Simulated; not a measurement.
A relaxation computed with an electronic-structure code, from input to last step.

```yaml
crystal:
  lattice:
    - [4.2956754475, 0.0, 0.0]
    - [-2.1478377237, 3.7201640639, 0.0]
    - [0.0, 0.0, 6.7652912487]
  atoms:
    - { symbol: Mg, position: [0.0, 0.0, 0.0] }
    - { symbol: Mg, position: [0.3333333333, 0.6666666667, 0.6413915223] }
    - { symbol: Mg, position: [0.6666666667, 0.3333333333, 0.3586084777] }
    - { symbol: As, position: [0.3333333333, 0.6666666667, 0.2307320911] }
    - { symbol: As, position: [0.6666666667, 0.3333333333, 0.7692679089] }
basis:
  ecutwfc: 420
kpoints:
  mp_grid: { grid: [9, 9, 4] }
hamiltonian:
  xc: pbe
  dispersion: d3bj
scf:
  occupations: { method: gaussian, width: 0.02 }
output:
  forces: true
  stress: true
  eigenvalues: true
relax:
  adjacent_minimum: "off"
  f_tol: 0.005
  max_steps: 50
  cell: { stress_tol: 0.05 }
```

```bash
dft run input.yaml --threads 1 --pin off --max-ram 2560MiB --backend cpu --events-out ev --progress --plain --runs-dir out
```

Computed with DFT PBE+D3(BJ), scalar-relativistic, plane waves, PAW.

Of 6 frames 5 are shown, positions in Å and forces in eV/Å; the SCF threshold varies from step to step. Steps run on the plane waves of an earlier cell, with a Pulay correction in the pressure. The basis is chosen afresh for the last frame, the zero of the energies, and at times for earlier ones too; energy and pressure step there, also at an unchanged geometry.

```xyz
5
Lattice="4.2957 0.0000 0.0000 -2.1478 3.7202 0.0000 0.0000 0.0000 6.7653" Properties=species:S:1:pos:R:3:forces:R:3 pbc="T T T" step=1 free_energy_over_end_meV_per_atom=9.18 pressure_GPa=-2.66
Mg    0.0000    0.0000    0.0000    0.0000    0.0000    0.0000
Mg    0.0000    2.4801    4.3392    0.0000    0.0000    0.0009
Mg    2.1478    1.2401    2.4261    0.0000    0.0000   -0.0009
As    0.0000    2.4801    1.5610    0.0000    0.0000   -0.0008
As    2.1478    1.2401    5.2043    0.0000    0.0000    0.0008
5
Lattice="4.2174 0.0000 0.0000 -2.1087 3.6523 0.0000 0.0000 0.0000 6.5879" Properties=species:S:1:pos:R:3:forces:R:3 pbc="T T T" step=2 free_energy_over_end_meV_per_atom=0.96 pressure_GPa=0.68
Mg    0.0000    0.0000    0.0000    0.0000    0.0000    0.0000
Mg    0.0000    2.4349    4.2127    0.0000    0.0000    0.0623
Mg    2.1087    1.2174    2.3752    0.0000    0.0000   -0.0623
As    0.0000    2.4349    1.4857    0.0000    0.0000    0.0898
As    2.1087    1.2174    5.1022    0.0000    0.0000   -0.0898
5
Lattice="4.2315 0.0000 0.0000 -2.1157 3.6645 0.0000 0.0000 0.0000 6.6403" Properties=species:S:1:pos:R:3:forces:R:3 pbc="T T T" step=3 free_energy_over_end_meV_per_atom=-0.04 pressure_GPa=-0.09
Mg    0.0000    0.0000    0.0000    0.0000    0.0000    0.0000
Mg    0.0000    2.4430    4.2524    0.0000    0.0000    0.0254
Mg    2.1157    1.2215    2.3879    0.0000    0.0000   -0.0254
As    0.0000    2.4430    1.5151    0.0000    0.0000   -0.0003
As    2.1157    1.2215    5.1252    0.0000    0.0000    0.0003
5
Lattice="4.2316 0.0000 0.0000 -2.1158 3.6646 0.0000 0.0000 0.0000 6.6335" Properties=species:S:1:pos:R:3:forces:R:3 pbc="T T T" step=4 free_energy_over_end_meV_per_atom=-0.06 pressure_GPa=-0.04
Mg    0.0000    0.0000    0.0000    0.0000    0.0000    0.0000
Mg    0.0000    2.4431    4.2523    0.0000    0.0000    0.0037
Mg    2.1158    1.2215    2.3812    0.0000    0.0000   -0.0037
As    0.0000    2.4431    1.5126    0.0000    0.0000    0.0061
As    2.1158    1.2215    5.1209    0.0000    0.0000   -0.0061
5
Lattice="4.2302 0.0000 0.0000 -2.1151 3.6635 0.0000 0.0000 0.0000 6.6341" Properties=species:S:1:pos:R:3:forces:R:3 pbc="T T T" step=6 free_energy_over_end_meV_per_atom=0.00 pressure_GPa=0.00
Mg    0.0000    0.0000    0.0000    0.0000    0.0000    0.0000
Mg    0.0000    2.4423    4.2531    0.0000    0.0000    0.0007
Mg    2.1151    1.2212    2.3810    0.0000    0.0000   -0.0007
As    0.0000    2.4423    1.5135    0.0000    0.0000   -0.0003
As    2.1151    1.2212    5.1206    0.0000    0.0000    0.0003
```

The run took 50 s on 1 thread of Arm Neoverse V1 (shared host), peak memory 0.43 GiB.